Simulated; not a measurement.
**Zr under changes of volume**

One of the cells (23.719 Å³/atom); the others are scaled copies at fixed shape and fractional positions:

```xyz
1
Lattice="-1.8100 1.8100 1.8100 1.8100 -1.8100 1.8100 1.8100 1.8100 -1.8100" Properties=species:S:1:pos:R:3 pbc="T T T"
Zr    0.0000    0.0000    0.0000
```

This isn't the form of Zr at room conditions, which is hcp.

```yaml
Program: an electronic-structure code
Functional: r2SCAN
Potentials_or_basis: built-in PAW
Cutoff: "500 eV (not typed: the program's choice for these potentials)"
k_mesh: 10 × 10 × 10
Occupations: fermi-dirac, width 0.05 eV
Spin: no spin polarisation
```

```tsv
volume (Å³/atom)	energy over the lowest point (meV/atom)	pressure (GPa)
22.296	4.05	2.3
22.770	0.00	0.5
23.245	0.81	-1.1
23.719	6.39	-2.7
24.193	?	?
24.668	31.29	-5.6
25.142	50.03	-6.9
```

Task: What does the run at 24.193 Å³/atom give?

Result: Energy over the lowest point 16.64 meV/atom; pressure -4.2 GPa.

Worked out: A Birch-Murnaghan fit of order 3 (a polynomial in V^(-2/3)) to the other rows has its minimum at 22.92 Å³/atom with B0 = V·E''(V) = 80 GPa (rough, since the energies scatter). It gives 16.63 meV/atom at 24.193 Å³/atom, against the run's 16.64, and -dE/dV = -4.2 GPa, against -4.2.

Energies are extrapolated to zero smearing.

Caveats: the PAW data sets come from PBE, with cores solved anew for the run's functional, which leaves a small shift of forces and pressure.

Run times: 7 timed runs behind this (r2SCAN single point) needed 0.87 to 1.1 s of wall time each (median 0.88 s), on 2 threads of Arm Neoverse V2. Launch command: `dft run input.yaml --threads 2 --pin off --max-ram 5632MiB --backend cpu --events-out ev --progress --plain --runs-dir out`. The hosts were shared, so the times are rough. The program was a development build.
